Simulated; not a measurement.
**How much do the gradients of RbNa₃Li₁₂Si₄O₁₆ depend on the method?**

Cell: a computed structure from the Materials Project (it need not be an observed phase), taken as it stands.

Space group I4/m (No. 87); a = 10.9854, c = 6.3558 Å.

| site | Wyckoff | site symmetry | x | y | z |
| --- | --- | --- | --- | --- | --- |
| Rb | 2a | 4/m.. | 0.0000 | 0.0000 | 0.0000 |
| Na2 | 4d | -4.. | 0.0000 | 0.5000 | 0.7500 |
| Na4 | 2b | 4/m.. | 0.0000 | 0.0000 | 0.5000 |
| Li5 | 8h | m.. | 0.4275 | 0.7863 | 0.5000 |
| Li9 | 16i | 1 | 0.2339 | 0.8924 | 0.7433 |
| Si | 8h | m.. | 0.2802 | 0.0748 | 0.5000 |
| O21 | 16i | 1 | 0.3033 | 0.4164 | 0.2166 |
| O29 | 8h | m.. | 0.9352 | 0.6606 | 0.5000 |
| O33 | 8h | m.. | 0.3921 | 0.1748 | 0.5000 |

One atom of each set is listed; the run and its k-mesh use a cell of 36 atoms with edges of 8.39, 8.39, 8.39 Å.

First run. Method: Kohn–Sham DFT, PBE, plane waves and PAW, scalar-relativistic, 420 eV cutoff, Γ-centred 4×4×4 k-points, Fermi–Dirac smearing 0.02 eV.

```
site  V_zz (10²¹ V/m²)     η
  Rb             -1.31  0.00
 Na2             -0.38  0.00
 Na4              0.66  0.00
 Li5             0.089  0.49
 Li9              0.23  0.64
  Si              1.18  0.06
 O21              4.45  0.05
 O29              4.41  0.17
 O33              4.94  0.18
```

Second run. The same atoms and settings, except that the functional is r2SCAN and the cutoff is 500 eV.

Question: Given the first result, estimate the second.

Answer: 

| site | V_zz | η | change of V_zz |
| --- | --- | --- | --- |
| Rb | -1.33 | 0.00 | -0.02 |
| Na2 | -0.40 | 0.00 | -0.02 |
| Na4 | 0.67 | 0.00 | +0.01 |
| Li5 | 0.087 | 0.53 | 0.00 |
| Li9 | 0.22 | 0.66 | -0.01 |
| Si | 1.19 | 0.05 | +0.01 |
| O21 | 4.42 | 0.08 | -0.03 |
| O29 | 4.41 | 0.19 | 0.00 |
| O33 | 4.89 | 0.22 | -0.05 |

The largest change of V_zz is on O33, from 4.94 to 4.89. In per cent, |V_zz| changes by +1 on Rb, +1 on Na, +1 on Si, -1 to 0 on O (all sites that start above 0.5).

Without spin–orbit coupling (the program notes it for Rb) the gradients can shift by some per cent, and by up to a factor of two, as the program warns. With these PAW files V_zz is typically within 2 to 3 % of all-electron values, but misses above 10 % occur on Li.
For the second run: The largest force is 0.5 eV/Å, so the atoms aren't at the calculated equilibrium and relaxing them would move these values.

Of two timed runs behind this (inputs of 36 atoms), the shorter needed 46 s of wall time and the longer 75 s, on one thread of AMD EPYC 9R14 (Zen 4). Launch command: `dft run input.yaml --threads 1 --pin off --max-ram 2560MiB --backend cpu --events-out ev --progress --plain --runs-dir out`. The hosts were shared with other jobs. The program was a development build.
